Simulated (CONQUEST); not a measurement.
## Ba2CuHgO4 in CONQUEST: convergence with k mesh

Crystal: Ba2CuHgO4.

```
Hg Ba Cu O
1.0
     3.93371    0.00000    0.00000
     0.00000    3.93371    0.00000
     0.00000    0.00000    9.82760
Hg Ba Cu O
1 2 1 4
Direct
  0.98522 0.99644 0.00411
  0.47799 0.50136 0.69960
  0.51136 0.51364 0.31328
  0.00365 0.99681 0.50623
  0.02426 0.49891 0.50564
  0.51842 0.98546 0.48974
  0.02196 0.00080 0.79204
  0.02037 0.00832 0.19184
```

The cell comes from a database or a generator and needn't be the stable form of this composition.

The cell isn't the ideal one: atoms moved at random.

* Program: CONQUEST 1.3
* Task: convergence study
* Functional: PBE
* Potentials or basis: PseudoDojo NC PBE, DZP, grid cutoff 150 Ha
* k mesh: 1 × 1 × 1
* Occupations: fermi-dirac, width 0.05 eV
* Spin: no spin polarisation

These are the settings of the first run; the series varies k mesh, with any setting tied to it.

Hardware: 1 thread of AMD EPYC 9B45 (Zen 5), with other jobs on the host.

```
     k mesh  energy less the tightest run, at zero smearing (meV/atom)  pressure (GPa)  largest force (eV/Å)  SCF cycles  CPU time (s)  peak memory (GiB)
  1 × 1 × 1                                                     476.35            6.71                 4.549          34           130                2.3
  2 × 2 × 1                                                      16.53            3.24                 4.850          18            96                2.3
  3 × 3 × 2                                                     -14.30            3.05                 4.883          13            95                2.3
  4 × 4 × 2                                                      -3.69            3.20                 4.887          13           110                2.3
  5 × 5 × 2                                                       0.61            3.17                 4.887          13           130                2.3
  6 × 6 × 3                                                       4.36            3.21                 4.886          14           180                2.3
  7 × 7 × 3                                                       4.40            3.21                 4.885          15           190                2.3
  8 × 8 × 4                                                       2.83            3.21                 4.886          14           320                2.3
10 × 10 × 4                                                       0.00            3.22                 4.887          14           470                2.3
```

Against the tightest run, the pressure stays within 0.1 GPa from 4 × 4 × 2 on; the largest force stays within 0.005 eV/Å from 3 × 3 × 2 on. Not settled before the last step: the energy (to 1 meV/atom). Meshes of other sizes hit other points, so gaps and Fermi surfaces needn't settle smoothly. The tightest run that finished is the yardstick and may itself not be fully converged.

Caveat, for the tightest run too: the basis of atomic orbitals isn't converged, which shifts pressures, moduli and gaps; an odd number of electrons without spin polarisation forces a metal; a magnetic or distorted state may lie lower; the run has no spin polarisation; semilocal functionals often make such compounds metallic where correlation or magnetic order opens a gap, which also shifts bond lengths. The run has no spin-orbit coupling, so splittings on Ba, Hg are missing.
